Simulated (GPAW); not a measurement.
Write an ASE script for GPAW 26.7.0 that does the following.

```
Task                : equation of state
Functional          : rSCAN
Potentials or basis : GPAW PAW data sets (gpaw-data 1.2.1)
Cutoff              : 800 eV
Basis               : pw
k mesh              : 5 × 5 × 5
Occupations         : fermi-dirac, width 0.05 eV
Spin                : collinear spin, ferromagnetic start
Starting moments    : [0.0, 3.0] μB
Maxiter             : 150
Eos scales          : [0.94, 0.96, 0.98, 1.0, 1.02, 1.04, 1.06]
```

The structure of ErBi lies in ErBi.xyz:

```xyz
2
Lattice="0.0000000000 3.0930000000 3.0930000000 3.0930000000 0.0000000000 3.0930000000 3.0930000000 3.0930000000 0.0000000000" Properties=species:S:1:pos:R:3 pbc="T T T"
Bi     0.0000000000      0.0000000000      0.0000000000
Er     3.0930000000      3.0930000000      3.0930000000
```

These files were run (other wordings do the same):

run.py

```python
from ase.eos import EquationOfState
from ase.io import Trajectory, read
from ase.units import GPa
from gpaw import GPAW, PW

atoms = read('ErBi.xyz')
atoms.set_initial_magnetic_moments([0.0, 3.0])

traj = Trajectory('eos.traj', 'w')
volumes, energies = [], []
for x in [0.94, 0.96, 0.98, 1.0, 1.02, 1.04, 1.06]:
    a = atoms.copy()
    a.set_cell(atoms.cell * x**(1 / 3), scale_atoms=True)
    calc = GPAW(mode=PW(800),
                xc='MGGA_X_RSCAN+MGGA_C_RSCAN',
                kpts={'size': (5, 5, 5), 'gamma': True},
                occupations={'name': 'fermi-dirac', 'width': 0.05},
                nbands=34,
                convergence={'density': 1e-05, 'energy': 1e-05},
                maxiter=150,
                txt=f'eos-{x:.2f}.txt')
    a.calc = calc
    energies.append(a.get_potential_energy(force_consistent=True))
    volumes.append(a.get_volume())
    p = -a.get_stress()[:3].mean() / GPa
    calc.write(f'eos-{x:.2f}.gpw')
    traj.write(a)
    print(f'{x:.2f} {volumes[-1]:10.4f} A^3 {energies[-1]:14.6f} eV {p:9.3f} GPa', flush=True)

v0, e0, B = EquationOfState(volumes, energies, eos='birchmurnaghan').fit()
print(f'V0 = {v0:.4f} A^3, E0 = {e0:.6f} eV, B0 = {B / GPa:.2f} GPa')
```

Potentials or basis: GPAW PAW data sets (gpaw-data 1.2.1), pw.

Run with:

```sh
$ OMP_NUM_THREADS=1 python run.py
```

Results of the run:

```json
{
  "Equilibrium volume": "32.40 Å³/atom (rough: see the caveat)",
  "Bulk modulus": "45 GPa (rough)"
}
```

Caveat: one-centre terms of the f shell are cut off; the magnetic or orbital state may not be the lowest; the minimum lies near or beyond the end of the volumes run; the PAW data sets were made with another functional, which shifts forces and pressure a little; without U or exact exchange the f levels are misplaced, which can close gaps and shift moments and volumes.

Wall time 12 min on 1 thread of AMD EPYC 9R45 96-Core Processor (Zen 5), with other jobs on the host, peak memory 4.8 GiB.
